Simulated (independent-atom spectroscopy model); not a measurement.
# TbAs: photoelectron survey

Material: TbAs, density 7.851 g/cm³ (from a cell in the Crystallography Open Database). Peak areas are calculated for a homogeneous solid (computed cross sections, dipole angular factors, TPP-2M paths, tabulated binding energies of the elements, no chemical shifts). The TPP-2M gap parameter is set to 0, which shortens the paths if the solid is an insulator. Listed are full shells bound by more than 14 eV, with kinetic energy above 150 eV and area above 1 % of the strongest (a doublet is listed only if both partners pass the cuts on binding and kinetic energy, and then whole if its stronger partner passes 1 %); Auger lines and the 2s levels of N, O and F are left out, and shallow levels are bands in real solids.

Conditions: photon energy 1486.7 eV, 54.7° between source and analyser.

```tsv
binding energy (eV)	assignment	relative intensity
22.6	Tb 5p3/2	3.8
28.7	Tb 5p1/2	1.8
41.7	As 3d	12.4
45.6	Tb 5s	1.9
141.2	As 3p3/2	17.5
146.2	As 3p1/2	9.1
150.5	Tb 4d	70.4
204.7	As 3s	8.4
284.1	Tb 4p3/2	24.1
322.4	Tb 4p1/2	10.9
396.0	Tb 4s	8.7
1241.1	Tb 3d5/2	100.0
1276.9	Tb 3d3/2	63.6
```

Task: How do the shares of the listed intensity compare with the atomic fractions?

Result: Tb: 85.8 % of the intensity, 50.0 % of the atoms; As: 14.2 % of the intensity, 50.0 % of the atoms. Subshell cross sections and mean free paths differ from peak to peak.
